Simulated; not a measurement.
## CaZn2Sb2: the effect of target pressure

CaZn2Sb2:

```
CELL_PARAMETERS angstrom
4.44100 0.00000 0.00000
-2.22050 3.84602 0.00000
0.00000 0.00000 7.46400
ATOMIC_POSITIONS crystal
Sb 0.66667 0.33333 0.74290
Sb 0.33333 0.66667 0.25710
Zn 0.66667 0.33333 0.36930
Zn 0.33333 0.66667 0.63070
Ca 0.00000 0.00000 0.00000
```

Alike in all runs:

| Quantity | Value |
| --- | --- |
| Program | unnamed code |
| Task | relaxation of cell and atoms |
| Functional | LDA |
| Potentials or basis | built-in PAW |
| Cutoff | 420 eV (not typed: the program's choice for these potentials) |
| k mesh | 5 × 5 × 3 |
| Occupations | fermi-dirac, width 0.05 eV |
| Spin | no spin polarisation |

Each run relaxes the cell or the atoms first.

```tsv
target pressure	target pressure	relaxed volume (Å³/atom)
0 GPa	-	23.83
2 GPa	2 GPa	23.01
5 GPa	5 GPa	21.99
10 GPa	10 GPa	20.73
20 GPa	20 GPa	18.97
30 GPa	30 GPa	?
```

What does the run with target pressure 30 GPa give?

Relaxed volume 17.75 Å³/atom.

Worked out: In Murnaghan's law V^(-B') rises as a straight line in P. The other rows fit best with B' = 4.1, V0 = 23.83 Å³/atom and B0 = 53 GPa, which gives 17.78 Å³/atom at 30 GPa, against the run's 17.75.

Caveats: the plane-wave basis is chosen anew once the cell has moved, so the energies of steps on either side of that aren't comparable; the PAW data sets come from PBE, with cores solved anew for the run's functional, which leaves a small shift of forces and pressure; the volume moved by over 15 % (some runs).

Runs at the PBE level aren't shown here.

Run times: 6 timed runs behind this (LDA cell relaxation; inputs of 5 atoms) took 12 to 20 s of wall time each (median 17 s), on 2 threads of Arm Neoverse V2. Launch command: `dft run input.yaml --threads 2 --pin off --max-ram 5632MiB --backend cpu --events-out ev --progress --plain --runs-dir out`. The hosts were shared, so the times are rough. The program was a development build.
